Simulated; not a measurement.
**BaSnF6: the band gap up the ladder of functionals**

An exercise on one series of results from a longer session: the logs are not shown, and one member is left open.

Program: an electronic-structure code. PAW datasets, plane waves. Spin-unpolarised throughout; all numbers are computed.

### The cell

The cell was relaxed beforehand with r2SCAN.

The symmetry is R-3 (No. 148, trigonal); a = 7.407 Å, c = 7.383 Å in the conventional setting, 14.62 Å³ an atom. Near Ba stand 12 F at 2.80–2.92 Å; near Sn stand 6 F at 1.97 Å; near F stand 1 Sn at 1.97 Å and 2 Ba at 2.80–2.92 Å.

As a file:

```cif
data_structure
_symmetry_space_group_name_H-M 'P 1'
_symmetry_Int_Tables_number 1
_cell_length_a 4.9340
_cell_length_b 4.9340
_cell_length_c 4.9340
_cell_angle_alpha 97.285
_cell_angle_beta 97.285
_cell_angle_gamma 97.285
_cell_volume 116.93
loop_
_atom_site_label
_atom_site_type_symbol
_atom_site_fract_x
_atom_site_fract_y
_atom_site_fract_z
_atom_site_occupancy
Ba1 Ba 0.00000 0.00000 0.00000 1
Sn1 Sn 0.50000 0.50000 0.50000 1
F1 F 0.26738 0.16671 0.56895 1
F2 F 0.56895 0.26738 0.16671 1
F3 F 0.83329 0.43105 0.73262 1
F4 F 0.43105 0.73262 0.83329 1
F5 F 0.73262 0.83329 0.43105 1
F6 F 0.16671 0.56895 0.26738 1
```

Set-up of the first run:

The input, input.yaml:

```yaml
crystal:
  lattice:
    - [3.7034664369, 2.1381973443, 2.4610915704]
    - [-3.7034664369, 2.1381973443, 2.4610915704]
    - [0.0, -4.2763946885, 2.4610915705]
  atoms:
    - { symbol: Ba, position: [0.0, 0.0, 0.0] }
    - { symbol: Sn, position: [0.5, 0.5, 0.5] }
    - { symbol: F, position: [0.2673762023, 0.1667063695, 0.5689501626] }
    - { symbol: F, position: [0.5689501626, 0.2673762023, 0.1667063695] }
    - { symbol: F, position: [0.8332936305, 0.4310498374, 0.7326237977] }
    - { symbol: F, position: [0.4310498374, 0.7326237977, 0.8332936305] }
    - { symbol: F, position: [0.7326237977, 0.8332936305, 0.4310498374] }
    - { symbol: F, position: [0.1667063695, 0.5689501626, 0.2673762023] }
kpoints:
  mp_grid: { grid: [6, 6, 6] }
  band_path:
    path:
      - [[0.0, 0.0, 0.0], [0.5, -9.556078594283e-17, -7.104712778459e-17], [0.5, -0.5, 0.5], [0.3874715753154, -0.6125284246846, 0.3874715753154]]
      - [[0.3874715753154, 0.3874715753154, 0.3874715753154], [0.0, 0.0, 0.0], [0.5, -0.5, 3.574407195673e-20]]
    npoints: 10
hamiltonian:
  xc: pbe
scf:
  occupations: { method: fermi_dirac, width: 0.02 }
  n_extra_bands: 6
output:
  forces: true
  stress: true
  eigenvalues: true
```

The run is started by

```console
$ dft run input.yaml --threads 4 --pin off --max-ram 5529MiB --backend cpu --events-out ev --progress --plain --runs-dir out
```

Steps of the session up to this table: PBE band path; r2SCAN; Single point with HSE06; PBE+SOC; Single point with PBE0.

One table of the session follows, with a row left open; its other results are not shown here.

| level | gap (eV) |
| --- | --- |
| PBE | ? |
| r2SCAN | 6.38 |
| HSE06 | 7.84 |
| PBE+SOC | 5.55 |
| PBE0 | 8.61 |

Q: Estimate the row for PBE from the others.

**Answer.** gap (eV): 5.54. In the column «gap (eV)» it is the lowest.

Meshes: PBE 6×6×6, r2SCAN 6×6×6, HSE06 4×4×4, PBE+SOC 6×6×6, PBE0 4×4×4

In words: The gap runs from 5.54 eV (PBE) to 8.61 eV (PBE0). PBE reaches 71 % of the HSE06 value, and r2SCAN 81 %. PBE0 lies 0.77 eV above HSE06, which differs from it by screening the long-range exchange.

Limits of these values: Warnings in the runs' records: stress scf threshold loose, stress exchange threshold loose.

Time and hardware: 5 timed runs behind this (inputs of 8 atoms) needed 4.6 to 79 s of wall time each (median 31 s), on 4 threads of Arm Neoverse V2. Of these: PBE band structure, 4.6 s; r2SCAN single point, 7.1 s; HSE06 single point, 75 s; PBE0 single point, 79 s. Each time covers all that its run computed. The hosts were shared with other jobs. The program was a development build.
